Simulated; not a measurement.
**Compressing SiO₂: a fit and a missing row**

SiO₂, C222_1, a = 5.047 Å, b = 8.898 Å, c = 8.404 Å. This isn't the usual stable structure of the compound. The program: PBE, PAW, 420 eV, Γ-centred 6×4×6 mesh on 12 atoms, Gaussian smearing 0.02 eV; no spin polarisation. Shape and atoms are relaxed at each volume; pressure is positive in compression.

| V (Å³/atom) | P (GPa) |
| --- | --- |
| 14.310 | 2.07 |
| 14.782 | ? |
| 15.254 | 0.59 |
| 15.726 | -0.03 |
| 16.198 | -0.60 |

Take V0 = 15.726 Å³/atom, count pressures from its P0 = -0.03 GPa, fit the third-order Birch–Murnaghan form to the other rows, and predict the missing pressure.

With the Eulerian strain f = ½[(V0/V)^(2/3) − 1] and y = (P − P0)/[3f(1 + 2f)^(5/2)], the form is the line y = B0 + 1.5 B0 (B0′ − 4) f. Rows (f, y): 0.03246, 18.43; 0.01026, 19.15; -0.00976, 20.45. Means f = 0.01099, y = 19.343; Σ(Δf)² = 0.0008921, ΣΔfΔy = -0.04243; the slope is their ratio. y = 19.87 − 47.57 f GPa, so B0 = 19.9 GPa and B0′ = 4 + 2 × (-47.57)/(3 × 19.87) = 2.40. At V = 14.782, f = 0.02107, y = 18.868 and P = 1.29 GPa. The run gave 1.27 GPa, so the fit is 0.02 GPa too high, a small miss on the scale of the series.

3 further runs of this set didn't finish or converge.

Wall-clock times with 12 atoms in the input, where recorded: PBE fixed-volume relaxation (4 runs), 80 to 92 s each on 2 threads of Intel Xeon at 2.6 GHz (Ice Lake); PBE cell relaxation, 8.7 min on 2 threads of Arm Neoverse V2. This isn't a like-for-like benchmark. The hosts were shared, and the program was a development build.
